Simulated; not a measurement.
# NbRu: 15 steps of 2.0 fs from 800 K

These are results of DFT, r2SCAN, all-electron LAPW, scalar-relativistic, not measurements.

Command: `dft run input.yaml --threads 2 --pin off --max-ram 4096MiB --backend cpu --events-out ev --progress --plain --runs-dir out` The run took 30 min on 2 threads of Arm Neoverse V1, on a shared host, peak memory 1 GiB.

```yaml
crystal:
  lattice:
    - [6.368, 0.0, 0.0]
    - [0.0, 3.184, 0.0]
    - [0.0, 0.0, 3.184]
  atoms:
    - { symbol: Nb, position: [0.0, 0.0, 0.0] }
    - { symbol: Nb, position: [0.5, 0.0, 0.0] }
    - { symbol: Ru, position: [0.25, 0.5, 0.5] }
    - { symbol: Ru, position: [0.75, 0.5, 0.5] }
kpoints:
  mp_grid: { grid: [3, 6, 6] }
scf:
  occupations: { method: fermi_dirac, width: 0.08 }
hamiltonian:
  xc: r2scan
  pseudopotentials: { kind: all_electron, lapw: { basis_error: 0.001 } }
output:
  forces: true
  stress: true
md:
  timestep: 2.0
  n_steps: 15
  ensemble: nve
  temperature: 800
  initial_velocities: maxwell_boltzmann
  seed: 857100
```

The geometry is COD entry 1523398, unchecked; take it as a test cell.

Each frame lists Cartesian positions (Å) and forces (eV/Å). Free energies count from the first step, -454549.8928 eV.

Step 0 (t = 0.0 fs): E = 0.0 meV, T = 800 K, conserved energy 0.0 meV

```
Nb    0.0000    0.0000    0.0000     0.000   0.000   0.000
Nb    3.1840    0.0000    0.0000     0.000   0.000   0.000
Ru    1.5920    1.5920    1.5920     0.000   0.000   0.000
Ru    4.7760    1.5920    1.5920     0.000   0.000   0.000
```

Step 1 (t = 2.0 fs): E = +0.3 meV, T = 799 K, conserved energy 0.0 meV

```
Nb   -0.0019    0.0007    0.0034     0.015  -0.002  -0.015
Nb    3.1816   -0.0026   -0.0071     0.020   0.018   0.046
Ru    1.5909    1.5857    1.5974    -0.004  -0.017  -0.011
Ru    4.7811    1.6001    1.5901    -0.031   0.002  -0.020
```

Step 2 (t = 4.0 fs): E = +1.1 meV, T = 797 K, conserved energy 0.0 meV

```
Nb   -0.0038    0.0014    0.0067     0.030  -0.004  -0.030
Nb    3.1792   -0.0053   -0.0142     0.040   0.035   0.091
Ru    1.5898    1.5793    1.6027    -0.008  -0.032  -0.022
Ru    4.7861    1.6082    1.5882    -0.062   0.001  -0.039
```

Step 3 (t = 6.0 fs): E = +2.5 meV, T = 793 K, conserved energy 0.0 meV

```
Nb   -0.0057    0.0022    0.0100     0.044  -0.006  -0.045
Nb    3.1768   -0.0079   -0.0213     0.059   0.053   0.136
Ru    1.5887    1.5730    1.6081    -0.011  -0.043  -0.036
Ru    4.7911    1.6162    1.5862    -0.093  -0.003  -0.055
```

Step 4 (t = 8.0 fs): E = +4.7 meV, T = 788 K, conserved energy 0.0 meV

```
Nb   -0.0076    0.0029    0.0134     0.058  -0.009  -0.060
Nb    3.1745   -0.0104   -0.0283     0.078   0.070   0.180
Ru    1.5876    1.5666    1.6134    -0.012  -0.048  -0.053
Ru    4.7961    1.6243    1.5843    -0.124  -0.013  -0.067
```

Step 5 (t = 10.0 fs): E = +7.5 meV, T = 780 K, conserved energy 0.0 meV

```
Nb   -0.0094    0.0036    0.0166     0.072  -0.011  -0.074
Nb    3.1721   -0.0130   -0.0352     0.096   0.087   0.223
Ru    1.5865    1.5602    1.6187    -0.012  -0.047  -0.074
Ru    4.8010    1.6324    1.5823    -0.156  -0.030  -0.075
```

Step 6 (t = 12.0 fs): E = +11.3 meV, T = 771 K, conserved energy 0.0 meV

```
Nb   -0.0112    0.0043    0.0199     0.086  -0.012  -0.090
Nb    3.1699   -0.0155   -0.0420     0.113   0.103   0.265
Ru    1.5854    1.5538    1.6240    -0.010  -0.038  -0.097
Ru    4.8059    1.6405    1.5803    -0.188  -0.052  -0.078
```

Step 7 (t = 14.0 fs): E = +15.9 meV, T = 759 K, conserved energy 0.0 meV

```
Nb   -0.0130    0.0050    0.0231     0.099  -0.014  -0.105
Nb    3.1676   -0.0180   -0.0488     0.129   0.118   0.306
Ru    1.5843    1.5474    1.6293    -0.007  -0.024  -0.124
Ru    4.8107    1.6485    1.5783    -0.220  -0.080  -0.077
```

Step 8 (t = 16.0 fs): E = +22.4 meV, T = 744 K, conserved energy 0.0 meV

```
Nb   -0.0147    0.0057    0.0263     0.113  -0.015  -0.120
Nb    3.1654   -0.0204   -0.0554     0.144   0.132   0.346
Ru    1.5832    1.5410    1.6345    -0.003  -0.004  -0.152
Ru    4.8154    1.6565    1.5762    -0.253  -0.112  -0.073
```

Step 9 (t = 18.0 fs): E = +29.1 meV, T = 727 K, conserved energy 0.0 meV

```
Nb   -0.0164    0.0064    0.0294     0.127  -0.016  -0.136
Nb    3.1633   -0.0228   -0.0618     0.158   0.144   0.384
Ru    1.5820    1.5346    1.6397     0.002   0.021  -0.183
Ru    4.8201    1.6645    1.5741    -0.287  -0.149  -0.065
```

Step 10 (t = 20.0 fs): E = +36.8 meV, T = 707 K, conserved energy 0.0 meV

```
Nb   -0.0181    0.0071    0.0325     0.141  -0.017  -0.153
Nb    3.1613   -0.0251   -0.0681     0.172   0.155   0.421
Ru    1.5809    1.5282    1.6447     0.008   0.051  -0.214
Ru    4.8246    1.6724    1.5720    -0.321  -0.189  -0.055
```

Step 11 (t = 22.0 fs): E = +45.5 meV, T = 685 K, conserved energy 0.0 meV

```
Nb   -0.0197    0.0078    0.0355     0.156  -0.018  -0.170
Nb    3.1593   -0.0274   -0.0743     0.185   0.164   0.457
Ru    1.5798    1.5218    1.6497     0.014   0.084  -0.245
Ru    4.8290    1.6802    1.5699    -0.355  -0.230  -0.042
```

Step 12 (t = 24.0 fs): E = +55.3 meV, T = 659 K, conserved energy 0.0 meV

```
Nb   -0.0212    0.0085    0.0385     0.172  -0.018  -0.187
Nb    3.1574   -0.0295   -0.0802     0.197   0.171   0.490
Ru    1.5787    1.5154    1.6546     0.020   0.120  -0.276
Ru    4.8332    1.6880    1.5677    -0.389  -0.273  -0.027
```

Step 13 (t = 26.0 fs): E = +65.9 meV, T = 632 K, conserved energy 0.0 meV

```
Nb   -0.0226    0.0091    0.0413     0.188  -0.018  -0.205
Nb    3.1555   -0.0317   -0.0859     0.209   0.176   0.523
Ru    1.5776    1.5091    1.6594     0.026   0.158  -0.307
Ru    4.8373    1.6956    1.5655    -0.423  -0.316  -0.011
```

Step 14 (t = 28.0 fs): E = +77.4 meV, T = 602 K, conserved energy 0.0 meV

```
Nb   -0.0240    0.0098    0.0441     0.204  -0.018  -0.223
Nb    3.1538   -0.0337   -0.0914     0.220   0.180   0.554
Ru    1.5765    1.5028    1.6641     0.032   0.197  -0.337
Ru    4.8413    1.7032    1.5634    -0.456  -0.359   0.006
```

Step 15 (t = 30.0 fs): E = +89.7 meV, T = 571 K, conserved energy 0.0 meV

```
Nb   -0.0253    0.0104    0.0468     0.220  -0.017  -0.242
Nb    3.1522   -0.0357   -0.0967     0.230   0.182   0.584
Ru    1.5754    1.4966    1.6687     0.038   0.237  -0.365
Ru    4.8451    1.7106    1.5612    -0.489  -0.401   0.024
```

Question: What is the mean temperature over the last 8 frames?

Answer: 666 K; so short a run of so small a cell isn't equilibrated.
